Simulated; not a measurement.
KBr:

```xyz
2
Lattice="0.0000 3.3000 3.3000 3.3000 0.0000 3.3000 3.3000 3.3000 0.0000" Properties=species:S:1:pos:R:3 pbc="T T T"
Br    3.3000    3.3000    3.3000
K     0.0000    0.0000    0.0000
```

```yaml
Program: an electronic-structure code
Task: relaxation of cell and atoms
Functional: RPBE
Potentials_or_basis: built-in PAW
Cutoff: "420 eV (not typed: the program's choice for these potentials)"
k_mesh: 7 × 7 × 7
Occupations: fermi-dirac, width 0.05 eV
Spin: no spin polarisation
```

At the start: volume 35.94 Å³/atom.

**Question.** How do energy, volume and symmetry change on relaxing?

**Answer.** It ends after 5 steps and the volume is 41.43 Å³/atom (+15.3 %); space group Fm-3m (No. 225, to 0.05 Å).

Step by step:
```
step  energy change (eV)  largest force (eV/Å)  volume (Å³)
   1              0.0000                0.0000        71.87
   2             -0.0456                0.0000        76.63
   3             -0.0636                0.0000        81.63
   4             -0.0644                0.0000        82.85
   5             -0.0645                0.0000        82.85
```

Final structure:
```
Br K
1.0
     0.00000    3.46014    3.46014
     3.46014    0.00000    3.46014
     3.46014    3.46014    0.00000
Br K
1 1
Direct
  0.50000 0.50000 0.50000
  0.00000 0.00000 0.00000
```

Caveat: the volume moved by over 15 %; the plane-wave basis is chosen anew once the cell has moved, so the energies of steps on either side of that aren't comparable; the volume moved by +15 % from the deposited cell, more than functionals usually miss; the PAW data sets come from PBE, with cores solved anew for the run's functional, which leaves a small shift of forces and pressure.

The RPBE cell relaxation behind this (2 atoms in its input) took 1.9 s of wall time on 2 threads of Intel Xeon 6975P-C (Granite Rapids), with a peak memory of 0.4 GiB. The command was `dft run input.yaml --threads 2 --pin off --max-ram 5632MiB --backend cpu --events-out ev --progress --plain --runs-dir out`. The host was shared, and the program was a development build.
